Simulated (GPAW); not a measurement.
**TiAs: single point with PBE**

Crystal: TiAs.

```
As Ti
1.0
     3.68019    0.00000    0.00000
    -1.84009    3.18714    0.00000
     0.00000    0.00000    6.02367
As Ti
2 2
Cartesian
  0.0000 2.1248 1.5059
  1.8401 1.0624 4.5178
  0.0000 0.0000 0.0000
  0.0000 0.0000 3.0118
```

The cell is a database's computed one.

```json
{"Program": "GPAW 26.7.0", "Task": "single point", "Functional": "PBE", "Potentials or basis": "GPAW PAW data sets (gpaw-data 1.2.1)", "Cutoff": "600 eV", "Basis": "pw", "k mesh": "8 × 8 × 5", "Occupations": "gaussian, width 0.016 eV", "Spin": "no spin polarisation", "Maxiter": "150"}
```

| Property | Result |
| --- | --- |
| Pressure | 1.0 GPa |
| Band gap on the k mesh | none (metal or under the smearing width) |

Stress tensor (GPa, compression positive):
```
0.48 0.00 0.00
0.00 0.48 0.00
0.00 0.00 2.17
```

Levels at points of the mesh, in eV from the Fermi level:
```tsv
k point	band 13	band 14	band 15	band 16	band 17	band 18	band 19	band 20	band 21	band 22
(0.00, 0.00, 0.00)	-2.89	-1.37	-0.22	-0.22	-0.08	-0.08	0.75	0.79	0.79	1.50
(0.50, 0.50, 0.00)	-3.53	-3.07	-2.93	-1.54	-1.46	0.57	1.02	1.06	1.29	1.54
```

It took 60 s on 1 thread of Arm Neoverse V2, on a shared host, peak memory 0.22 GiB.
